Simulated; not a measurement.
**How much do the gradients of LiH2BrO depend on the method?**

Cell: a Materials Project structure (computed, not necessarily an observed phase), taken as it stands.

```cif
data_LiH2BrO
_symmetry_space_group_name_H-M 'Cmcm'
_symmetry_Int_Tables_number 63
_cell_length_a 8.1283
_cell_length_b 8.2011
_cell_length_c 8.0465
_cell_angle_alpha 90.000
_cell_angle_beta 90.000
_cell_angle_gamma 90.000
loop_
_atom_site_label
_atom_site_type_symbol
_atom_site_symmetry_multiplicity
_atom_site_Wyckoff_symbol
_atom_site_fract_x
_atom_site_fract_y
_atom_site_fract_z
Li1 Li 4 a 0.0000 0.0000 0.0000
Li3 Li 4 c 0.5000 0.8172 0.2500
H H 16 h 0.4052 0.8046 0.9413
Br Br 8 g 0.2485 0.0288 0.2500
O O 8 f 0.5000 0.7553 0.0003
```

One atom of each set is listed; the run and its k-mesh use a cell of 20 atoms with edges of 5.77, 5.77, 8.05 Å.

First run. Level of theory: DFT, PBE, plane waves and PAW, scalar-relativistic, 420 eV cutoff, Γ-centred 4×4×3 k-points, Fermi–Dirac smearing 0.02 eV.

```csv
site,V_zz (10²¹ V/m²),η
Li1,-0.20,0.02
Li3,-0.19,0.05
H,3.42,0.12
Br,2.26,0.75
O,-13.63,0.75
```

Second run. The same atoms and settings, except that the gradients are read without the response of the frozen cores to their surroundings (frozen_core: stored), which the first run includes.

(1) What does the second run give?

## Answers

(1) 

| site | V_zz | η | change of V_zz |
| --- | --- | --- | --- |
| Li1 | -0.20 | 0.02 | 0.00 |
| Li3 | -0.19 | 0.05 | 0.00 |
| H | 3.42 | 0.12 | 0.00 |
| Br | 2.14 | 0.76 | -0.12 |
| O | -13.99 | 0.75 | -0.36 |

The largest change of V_zz is on O, from -13.63 to -13.99. In per cent, |V_zz| changes by 0 on H, -5 on Br, +3 on O (all sites that start above 0.5).

The lattice is static: at room temperature water may turn and average the couplings of its hydrogen.
For the first run: With these PAW files V_zz is typically within 2 to 3 % of all-electron values, but misses above 10 % occur on Li.

Time and hardware: of two timed runs behind this (inputs of 20 atoms), the shorter needed 13 s of wall time and the longer 15 s, on one thread of Arm Neoverse V2. Launch command: `dft run input.yaml --threads 1 --pin off --max-ram 2560MiB --backend cpu --events-out ev --progress --plain --runs-dir out`. The hosts were shared with other jobs. The program was a development build.
